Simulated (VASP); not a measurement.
# GeS: convergence, self-consistent run

GeS, Pm (no. 6), 8 atoms in the cell. R2SCAN; PAW potentials Ge_d, S (PBE set). VASP 6.6.1. The cell is changed on purpose: last atom moved by 0.05 Å along z, cell strained by +1.5% along z.

Wanted: energy within 10 meV/atom.

What the run is for: energy.

POSCAR:
```
GeS
1.0
   10.4810000000      0.0000000000      0.0000000000
    0.0000000000      3.6460000000      0.0000000000
    0.0000000000      0.0000000000      4.3634850000
Ge S
4 4
Direct
    0.8779000000      0.7500000000      0.8723000000
    0.6221000000      0.2500000000      0.3723000000
    0.3779000000      0.7500000000      0.6277000000
    0.1221000000      0.2500000000      0.1277000000
    0.1505000000      0.7500000000      0.4977000000
    0.3495000000      0.2500000000      0.9977000000
    0.6505000000      0.7500000000      0.0023000000
    0.8495000000      0.2500000000      0.5139306100
```

The series start from Plane-wave cutoff (eV): 400; k-point mesh: 2 × 6 × 5; Precision mode (PREC): Accurate; Electronic threshold (eV): 1e-6; Bands in all (NBANDS): 56; Aspherical gradient terms in the spheres (LASPH): yes; Electronic algorithm: ALGO=Normal; Kinetic-energy density mixed (LMIXTAU): LMIXTAU=True. Each series keeps the choices made before it, and each single choice may use up half of a tolerance.

## Plane-wave cutoff (eV)

| Plane-wave cutoff (eV) | Energy less reference (meV/atom) | SCF iterations |
|---|---|---|
| 250 | 67 | 21 |
| 310 | 4 | 21 |
| 360 | 2 | 21 |
| 400 | 2 | 20 |
| 460 | 1 | 20 |
| 540 | 0 | 20 |
| 650 (reference) | 0 | 20 |

## k-point mesh

| k-point mesh | Energy less reference (meV/atom) | SCF iterations | Time (s) |
|---|---|---|---|
| 1 × 2 × 2 | 152 | 18 | 36 |
| 1 × 3 × 2 | 61 | 21 | 40 |
| 1 × 3 × 3 | 63 | 20 | 42 |
| 2 × 4 × 3 | 4 | 21 | 78 |
| 2 × 5 × 4 | 1 | 21 | 104 |
| 2 × 6 × 5 | 2 | 21 | 122 |
| 3 × 8 × 6 | 0 | 21 | 196 |
| 4 × 10 × 8 (reference) | 0 | 21 | 358 |

## Precision mode (PREC)

| Precision mode (PREC) | Energy less reference (meV/atom) | SCF iterations | Time (s) |
|---|---|---|---|
| SingleN | -34 | 21 | 43 |
| Normal | -1 | 20 | 45 |
| Accurate (reference) | 0 | 21 | 78 |

## Electronic threshold (eV)

| Electronic threshold (eV) | Energy less reference (meV/atom) | SCF iterations | Time (s) |
|---|---|---|---|
| 0.001 | 0 | 17 | 37 |
| 0.0001 | 0 | 17 | 42 |
| 1e-5 | 0 | 20 | 49 |
| 1e-6 | 0 | 20 | 45 |
| 1e-7 (reference) | 0 | 28 | 76 |

## Bands in all (NBANDS)

| Bands in all (NBANDS) | Energy less reference (meV/atom) | SCF iterations | Time (s) |
|---|---|---|---|
| 41 | 0 | 15 | 34 |
| 42 | 0 | 15 | 34 |
| 44 | 0 | 14 | 32 |
| 47 | 0 | 15 | 33 |
| 56 | 0 | 17 | 37 |
| 72 (reference) | 0 | 17 | 47 |

## Aspherical gradient terms in the spheres (LASPH)

| Aspherical gradient terms in the spheres (LASPH) | Energy less reference (meV/atom) | SCF iterations | Time (s) |
|---|---|---|---|
| yes | 0 | 15 | 34 |
| no | 10 | 16 | 18 |

## Electronic algorithm

| Electronic algorithm | Energy less reference (meV/atom) | SCF iterations | Time (s) |
|---|---|---|---|
| ALGO=Normal | 0 | 15 | 34 |
| ALGO=Fast | 0 | 19 | 48 |
| ALGO=VeryFast | 27 | 24 | 48 |
| ALGO=All ISEARCH=1 | 0 | 14 | 46 |
| ALGO=All ISEARCH=0 | 0 | 14 | 51 |
| ALGO=Damped TIME=0.4 | no result | 120 | 254 |
| ALGO=Damped TIME=0.1 | 0 | 104 | 224 |

## Kinetic-energy density mixed (LMIXTAU)

| Kinetic-energy density mixed (LMIXTAU) | Energy less reference (meV/atom) | SCF iterations | Time (s) |
|---|---|---|---|
| LMIXTAU=True | 0 | 15 | 34 |
| LMIXTAU=False | 0 | 10 | 23 |

## Question

The rows run from the loosest to the tightest (no order: aspherical gradient terms in the spheres, electronic algorithm, kinetic-energy density mixed). For each series: choose the loosest value from which every tighter one stays within half of the tolerance; where there is no order, keep the first row unless others stay within half of the tolerance and take at least 30 % less time, and then take the fastest.

## Answer

- Plane-wave cutoff (eV): 310
- k-point mesh: 2 × 4 × 3
- Precision mode (PREC): Normal
- Electronic threshold (eV): 0.001
- Bands in all (NBANDS): 41
- Aspherical gradient terms in the spheres (LASPH): yes
- Electronic algorithm: ALGO=Normal
- Kinetic-energy density mixed (LMIXTAU): LMIXTAU=False

- Electronic algorithm: all of these runs have EDIFF = 0.001, as chosen above, so part of the differences may be unfinished self-consistency or another electronic state.

## All choices together

| Input | Energy less reference (meV/atom) | Time (s) |
|---|---|---|
| the program's defaults (naive) | 17 | 17 |
| chosen settings | 6 | 23 |
| reference settings throughout | 0 | 1946 |

The tolerance is met.

## The input

INCAR:
```
  ALGO = Normal
  EDIFF = 0.001
  EFERMI = MIDGAP
  ENCUT = 310
  GGA_COMPAT = False
  ISIF = 2
  ISMEAR = 0
  KPAR = 8
  LASPH = True
  LCHARG = False
  LMIXTAU = False
  LREAL = False
  LWAVE = False
  METAGGA = R2SCAN
  NBANDS = 41
  NELM = 120
  PREC = Normal
  SIGMA = 0.03
```

KPOINTS:
```
Automatic mesh
0
Gamma
  2 4 3
  0 0 0
```

Commands:
```
cat potpaw_PBE.64/Ge_d/POTCAR potpaw_PBE.64/S/POTCAR > POTCAR
mpirun -np 8 vasp_std > vasp.out
```

The chosen input took VASP 6.6.1 23 s on 8 cores (Intel Xeon Platinum 8259CL @ 2.50GHz (Skylake/Cascade Lake)), a shared host.

## An input that fails: cutoff far too low

It runs to its end, but against the unchanged starting input it is off by 1.22e5 meV/atom in the energy.

Changes against the starting input:
```
- NELM = 120
- ENCUT = 400
+ NELM = 100
+ ENCUT = 110
```
